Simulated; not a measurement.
## AlCl3 with oxygen replacing Cl — gradients around a point defect

Defect: oxygen replacing Cl, cell charge -1, 32 atoms; a supercell of AlCl3 (space group C2/m) built from a structure deposited in the COD, with the ions relaxed around the defect (PBE).

```
Al O Cl
1.0
    -1.92533   10.23400    5.83875
    -1.92533  -10.23400    5.83875
     7.83933    0.00000   -5.83875
Al O Cl
8 1 23
Cartesian
  2.9828 -3.4745 -0.0405
  1.0324 -3.4377 5.8451
  -1.6695 1.8123 5.7506
  -1.9874 -8.5215 5.8437
  2.9899 3.3530 -0.0167
  0.8253 3.2350 5.7497
  -1.9077 8.5204 5.8424
  -1.8988 -1.6386 5.8277
  -0.1638 2.0704 4.9346
  -0.0664 -8.4274 4.4964
  4.8917 -3.2570 -1.3644
  2.9524 -3.3272 4.5236
  4.0561 1.7909 1.2481
  4.0066 -8.4278 1.3595
  1.0750 -3.2977 1.3215
  -0.8818 -3.2929 7.1502
  4.0145 -1.8225 1.2831
  4.0247 8.3819 1.3401
  -0.9292 3.4004 7.3344
  1.0512 3.2796 1.3064
  0.0312 -1.8197 4.5187
  -0.0106 8.4163 4.5069
  2.8287 3.1971 4.4680
  4.8588 3.3382 -1.3529
  0.8361 -0.0035 1.3392
  -1.0555 -0.0059 7.2014
  3.7821 5.0987 1.3501
  3.8041 -5.1614 1.2424
  3.1211 -0.0413 4.5102
  5.2108 0.0528 -1.3827
  0.1730 -5.1260 4.5143
  0.1623 5.1352 4.4465
```

Atom numbers follow the list; atoms alike are taken as one site, whose name carries the number of the first.

The defect sits at fractional position (0.6475, 0.4451, 0.2475).

Level of theory: DFT, PBE, plane waves and PAW, scalar-relativistic, 420 eV cutoff, Γ-centred 3×3×3 k-points, Fermi–Dirac smearing 0.01 eV, cell charge -1.

V_zz is the principal component of the electric field gradient with the largest magnitude, η = (V_xx − V_yy)/V_zz and C_Q = eQV_zz/h.

Moments used: Q(17O) = -25.58 mb; Q(27Al) = 146.6 mb; Q(35Cl) = -81.12 mb.

**Question.** What gradients do the nuclei at and around the defect feel?

**Answer.** The run is not spin-polarised.

| site | atoms alike | distance (Å) | V_zz (10²¹ V/m²) | η | C_Q (MHz) |
| --- | --- | --- | --- | --- | --- |
| O | 1 | 0.00 | 5.40 | 0.25 | -3.34 |
| Al6 | 1 | 1.73 | -4.01 | 0.01 | -14.2 |
| Al3 | 1 | 1.73 | -3.98 | 0.00 | -14.1 |
| Cl19 | 1 | 2.85 | -9.55 | 0.21 | 18.7 |
| Cl32 | 1 | 3.12 | -11.16 | 0.73 | 21.9 |
| Cl24 | 1 | 3.12 | -11.27 | 0.76 | 22.1 |
| Cl14 | 1 | 3.20 | -11.99 | 0.67 | 23.5 |
| Cl26 | 1 | 3.20 | -11.91 | 0.65 | 23.4 |
| Cl30 | 1 | 3.22 | -12.10 | 0.64 | 23.7 |
| Al2 | 1 | 5.71 | -0.15 | 0.90 | -0.524 |
| Cl31 | 1 | 6.36 | -12.39 | 0.56 | 24.3 |

The nearest sites are listed, then the nearest (where missing) and the farthest of each element: 11 of 32 sites, with |V_zz| up to 12.37 on the others.

In the pure host the sites of Al and Cl aren't cubic and carry a gradient already, which isn't given here, so their values aren't the defect's effect alone.

The impurity has 2 Al at 1.73 Å, angle 112°. It stands 0.5 Å off the host's site.

The defect repeats with the cell of 32 atoms, so it feels its images. Cl31 lies about as near to a second image as to the first, so V_zz and η there (zeros too) aren't those beside a lone defect. A uniform background compensates the cell's charge. Where η is near 1 the sign of V_zz means little.

Cost: the run behind this (32 atoms in its input) needed 18 min of wall time on one thread of Arm Neoverse V1. Launch command: `dft run input.yaml --threads 1 --pin off --max-ram 3072MiB --backend cpu --events-out ev --progress --plain --runs-dir out`. The machine was shared, so the time is rough. The program was a development build.
